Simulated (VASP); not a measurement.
NaTiO2:

```xyz
4
Lattice="1.5066 0.8698 5.3990 -1.5066 0.8698 5.3990 0.0000 -1.7397 5.3990" Properties=species:S:1:pos:R:3 pbc="T T T"
Ti    0.0000    0.0000    8.0986
Na    0.0000    0.0000    0.0000
O     0.0000    0.0000    3.8257
O     0.0000    0.0000   12.3714
```

The cell comes from a database or a generator and needn't be the stable form of this composition.

```yaml
Program: VASP 6.6.1
Task: single point
Functional: PBEsol
Potentials_or_basis: VASP PAW PBE potentials, release 64 (Ti_sv, Na_pv, O)
Cutoff: 520 eV
k_mesh: 10 × 10 × 10
Occupations: fermi-dirac, width 0.05 eV
Spin: no spin polarisation
```

On this cell: pressure -3.4 GPa; largest force 0.007 eV/Å; band gap on the k mesh none (metal or under the smearing width).

The same run follows on a disturbed copy (atoms moved at random, drawn with an rms of 0.05 Å):

```
Ti Na O
1.0
     1.50659    0.86983    5.39905
    -1.50659    0.86983    5.39905
     0.00000   -1.73966    5.39905
Ti Na O
1 1 2
Cartesian
  0.0417 -0.0360 8.1445
  -0.0458 -0.0025 0.0125
  0.0079 -0.0397 3.8744
  0.0471 -0.0014 12.3909
```

Q: What does the disturbed cell give?

A: The energy (extrapolated to zero smearing) moves by +5.8 meV/atom; pressure -4.1 GPa; largest force 0.449 eV/Å; band gap on the k mesh none (metal or under the smearing width).

Forces in eV/Å, atoms in the order of the input:
```
Ti  -0.134  0.106 -0.414
Na   0.199 -0.070  0.194
O    0.101  0.105 -0.173
O   -0.165 -0.141  0.393
```

Stress tensor (GPa, compression positive):
```
-6.14  0.28  0.72
 0.28 -6.50  0.66
 0.72  0.66  0.37
```

Caveats: the PAW data sets were made with another functional, which shifts forces and pressure a little; an odd number of electrons without spin polarisation forces a metal; a magnetic or distorted state may lie lower; semilocal functionals often make such compounds metallic where correlation or magnetic order opens a gap, which also shifts bond lengths.

Of two timed runs behind this (PBEsol single point; inputs of 4 atoms), the shorter took 2.1 min of wall time and the longer 9.5 min, on one MPI rank of Intel Xeon 6975P-C (Granite Rapids). Launch command: `mpirun -np 1 vasp_std > vasp.out`. The hosts were shared with other jobs, which can slow a run.
